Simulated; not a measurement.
**Several inputs for Al2S3O12**

Cell: a structure deposited in the COD whose atoms were relaxed with PBE, the cell held.

Space group R-3:H (No. 148); a = 8.0320, c = 21.3600 Å, γ = 120.00°.

```csv
site,Wyckoff,site symmetry,x,y,z
Al1,6c,3.,0.0000,0.0000,0.8573
Al3,6c,3.,0.0000,0.0000,0.6482
S,18f,1,0.6211,0.9564,0.4161
O11,18f,1,0.1995,0.1912,0.8089
O17,18f,1,0.6972,0.1649,0.4223
O23,18f,1,0.7803,0.9189,0.4026
O29,18f,1,0.1430,0.2207,0.6983
```

One atom of each set is listed; the run and its k-mesh use a cell of 34 atoms with edges of 8.50, 8.50, 8.50 Å.

Reference run. Level of theory: DFT, PBE, plane waves and PAW, scalar-relativistic, 420 eV cutoff, Γ-centred 3×3×3 k-points, Fermi–Dirac smearing 0.02 eV.

It gives V_zz (10²¹ V/m²) O11 15.16 (η 0.09), S 1.49 (η 0.53), Al1 -0.16 (η 0.00), among others. Each of these runs changes the input as listed (caps on SCF iterations aside):

A. hamiltonian.xc: pbe → lda
B. basis.ecutrho_ratio: not typed → 1
C. kpoints.mp_grid.shift: not typed → [0.5, 0.5, 0.5]; scf.initial_density.chi_scale: not typed → 0.0; crystal.symmetry: not typed → {detect: false}

Task: How does each run end, and how far do the gradients move?

Result: 

| run | O11 V_zz (η) | S V_zz (η) | Al1 V_zz (η) | largest change of a gradient tensor, all atoms | note |
| --- | --- | --- | --- | --- | --- |
| A | 14.76 (0.09) | 1.47 (0.54) | -0.16 (0.00) | 0.40 | converged |
| B | 13.57 (0.09) | 1.42 (0.52) | -0.21 (0.00) | 1.68 | converged; cutoff below the recommended one |
| C | 15.16 (0.09) | 1.49 (0.53) | -0.16 (0.00) | 0.00 | converged |

Run B moves them most, on O29 (V_zz from 14.79 to 13.11); against its own size the tensor moves most on O17 among sites above 0.3 (by 1.67, V_zz from 14.68 to 13.01). Run B holds a density cutoff far too low, so its numbers aren't properties of the crystal.

Run times: 4 timed runs behind this (inputs of 34 atoms) took 45 s to 3.2 min of wall time each, on one thread of Arm Neoverse V1. Launch command: `dft run input.yaml --threads 1 --pin off --max-ram 3072MiB --backend cpu --events-out ev --progress --plain --runs-dir out`. The hosts were shared, so the times are rough. The program was a development build.
